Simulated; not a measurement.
Input and command of a calculation (plane waves; scalar-relativistic PAW potentials unless the input names others):

```yaml
crystal:
  lattice:
    - [2.8448778431, 0.0, 0.0]
    - [0.0, 2.8448778431, 0.0]
    - [0.0, 0.0, 2.8448778431]
  atoms:
    - { symbol: Fe, position: [0.5, 0.5, 0.5], spin: 3.09 }
    - { symbol: Co, position: [0.0, 0.0, 0.0], spin: 2.02 }
basis:
  ecutwfc: "40 Ry/bohr"
kpoints:
  mp_grid: { grid: [14, 14, 14] }
hamiltonian:
  xc: pbesol
scf:
  occupations: { method: gaussian, width: 0.1 }
  max_iter: 75
output:
  forces: true
  eigenvalues: true
  stress: true
magnetization:
  spin_polarized: true
```

```bash
dft run input.yaml --threads 1 --pin off --max-ram 2560MiB --backend cpu --events-out ev --progress --plain --runs-dir out
```

Q: Will this input run?

A: The program refuses it, because of a cutoff in the wrong unit (basis.ecutwfc: 420 → "40 Ry/bohr"). With the sound run's settings it is accepted.

Abridged log:
```
Error: YAML parse error: error: line 10 column 12: unknown unit factor `Ry/bohr`
  --> <input>:10:12
   |
 8 |     - { symbol: Co, position: [0.0, 0.0, 0.0], spin: 2.02 }
 9 | basis:
10 |   ecutwfc: "40 Ry/bohr"
   |            ^ unknown unit factor `Ry/bohr`
11 | kpoints:
12 |   mp_grid: { grid: [14, 14, 14] }
   |
```